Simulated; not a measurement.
# HBr: squeezing one contact

Aim: change the length of one contact in HBr (H1–Br3) by moving its two atoms, all else held, and follow energy and force. The runs shown use PAW. Its runs: shortest bond scaled by 1 (PAW); shortest bond scaled by 0.95 (PAW); shortest bond scaled by 0.8 (PAW); shortest bond scaled by 0.7 (PAW); shortest bond scaled by 0.62 (PAW and PAW (source dft)).

Method: DFT r²SCAN, with the methods named in each step.

5 further runs of the same task are left out: 5 that didn't finish.

## (1) The system as given

Symmetry: Cmc2_1, No. 36, orthorhombic system. Conventional cell: a = 6.508 Å, b = 5.409 Å, c = 5.452 Å, α = 90.00°, β = 90.00°, γ = 90.00°. Around H (site symmetry m) lie 1 Br at 1.45 Å. Br (site symmetry m) has 1 H at 1.45 Å as nearest neighbours.

Structure file:

```cif
data_structure
_symmetry_space_group_name_H-M 'Cmc2_1'
_symmetry_Int_Tables_number 36
_cell_length_a 6.5078
_cell_length_b 5.4089
_cell_length_c 5.4523
_cell_angle_alpha 90.000
_cell_angle_beta 90.000
_cell_angle_gamma 90.000
_cell_volume 191.92
loop_
_atom_site_label
_atom_site_type_symbol
_atom_site_symmetry_multiplicity
_atom_site_Wyckoff_symbol
_atom_site_fract_x
_atom_site_fract_y
_atom_site_fract_z
_atom_site_occupancy
H1 H 4 a 0.50000 0.55593 0.68171 1
Br1 Br 4 a 0.50000 0.74863 0.49729 1
```

The file gives the conventional cell by its symmetry; the runs use the cell typed in the input.

Atoms are numbered in the order of the input: H1, H2, Br3, Br4.

## (2) Shortest bond scaled by 1, PAW

The input, input.yaml:

```yaml
crystal:
  lattice:
    - [3.25392441, -2.70443081, 0.0]
    - [3.25392441, 2.70443081, 0.0]
    - [0.0, 0.0, 5.45230609]
  atoms:
    - { symbol: H, position: [0.05592978, 0.94407022, 0.31828762] }
    - { symbol: H, position: [0.94407022, 0.05592978, 0.81828762] }
    - { symbol: Br, position: [0.24863407, 0.75136593, 0.50271238] }
    - { symbol: Br, position: [0.75136593, 0.24863407, 0.00271238] }
kpoints:
  mp_grid: { grid: [5, 5, 4] }
scf:
  occupations: { method: fermi_dirac, width: 0.03 }
hamiltonian:
  xc: r2scan
  pseudopotentials: { kind: paw }
output:
  forces: true
  stress: true
  eigenvalues: true
  efg: { contact_densities: true }
  populations: true
```

The run is started by

```console
> dft run input.yaml --threads 1 --pin off --max-ram 3072MiB --backend cpu --events-out ev --progress --plain --runs-dir out
```

## (3) Shortest bond scaled by 0.95, PAW

Changes to input.yaml since step 2:

```diff
@@ -6,5 +6,5 @@
   atoms:
-    - { symbol: H, position: [0.05592978, 0.94407022, 0.31828762] }
+    - { symbol: H, position: [0.0607473872, 0.9392526128, 0.322898239] }
     - { symbol: H, position: [0.94407022, 0.05592978, 0.81828762] }
-    - { symbol: Br, position: [0.24863407, 0.75136593, 0.50271238] }
+    - { symbol: Br, position: [0.2438164628, 0.7561835372, 0.498101761] }
     - { symbol: Br, position: [0.75136593, 0.24863407, 0.00271238] }
```

## (4) Shortest bond scaled by 0.8, PAW

Changes to input.yaml since step 3:

```diff
@@ -6,5 +6,5 @@
   atoms:
-    - { symbol: H, position: [0.0607473872, 0.9392526128, 0.322898239] }
+    - { symbol: H, position: [0.075200209, 0.924799791, 0.336730096] }
     - { symbol: H, position: [0.94407022, 0.05592978, 0.81828762] }
-    - { symbol: Br, position: [0.2438164628, 0.7561835372, 0.498101761] }
+    - { symbol: Br, position: [0.229363641, 0.770636359, 0.484269904] }
     - { symbol: Br, position: [0.75136593, 0.24863407, 0.00271238] }
```

## (5) Shortest bond scaled by 0.7, PAW

Changes to input.yaml since step 4:

```diff
@@ -6,5 +6,5 @@
   atoms:
-    - { symbol: H, position: [0.075200209, 0.924799791, 0.336730096] }
+    - { symbol: H, position: [0.0848354235, 0.9151645765, 0.345951334] }
     - { symbol: H, position: [0.94407022, 0.05592978, 0.81828762] }
-    - { symbol: Br, position: [0.229363641, 0.770636359, 0.484269904] }
+    - { symbol: Br, position: [0.2197284265, 0.7802715735, 0.475048666] }
     - { symbol: Br, position: [0.75136593, 0.24863407, 0.00271238] }
```

## (6) Shortest bond scaled by 0.62, PAW

Changes to input.yaml since step 5:

```diff
@@ -6,5 +6,5 @@
   atoms:
-    - { symbol: H, position: [0.0848354235, 0.9151645765, 0.345951334] }
+    - { symbol: H, position: [0.0925435951, 0.9074564049, 0.3533283244] }
     - { symbol: H, position: [0.94407022, 0.05592978, 0.81828762] }
-    - { symbol: Br, position: [0.2197284265, 0.7802715735, 0.475048666] }
+    - { symbol: Br, position: [0.2120202549, 0.7879797451, 0.4676716756] }
     - { symbol: Br, position: [0.75136593, 0.24863407, 0.00271238] }
```

## (7) Shortest bond scaled by 0.62, PAW (source dft)

Changes to input.yaml since step 6:

```diff
@@ -16,3 +16,3 @@
   xc: r2scan
-  pseudopotentials: { kind: paw }
+  pseudopotentials: { kind: paw, source: dft }
 output:
@@ -21,3 +21,5 @@
   eigenvalues: true
-  efg: { contact_densities: true }
-  populations: true
+  write_density: true
+  write_potential: true
+  elf: true
+  volumetric_format: npy
```

(Steps that only read results are left out.)

**Question.** What will these runs give?

As calculated:

| quantity | value |
| --- | --- |
| force along the bond, positive apart, at 0.898 Å (PAW) | 56.59 eV/Å |
| force along the bond, positive apart, at 0.898 Å (PAW (source dft)) | 60.15 eV/Å |
| length at zero force (straight line) | 1.45 Å |

What this shows: At 0.90 Å the force along the bond is 56.59 eV/Å by PAW, and the energy stands 9.59 eV over the given length. A straight line between 1.38 and 1.45 Å puts zero force near 1.45 Å.

Timing: 6 timed runs behind this (inputs of 4 atoms) took 11 to 63 s of wall time each (median 15 s), on one thread of Arm Neoverse V1. The hosts were shared, and the program was a development build.
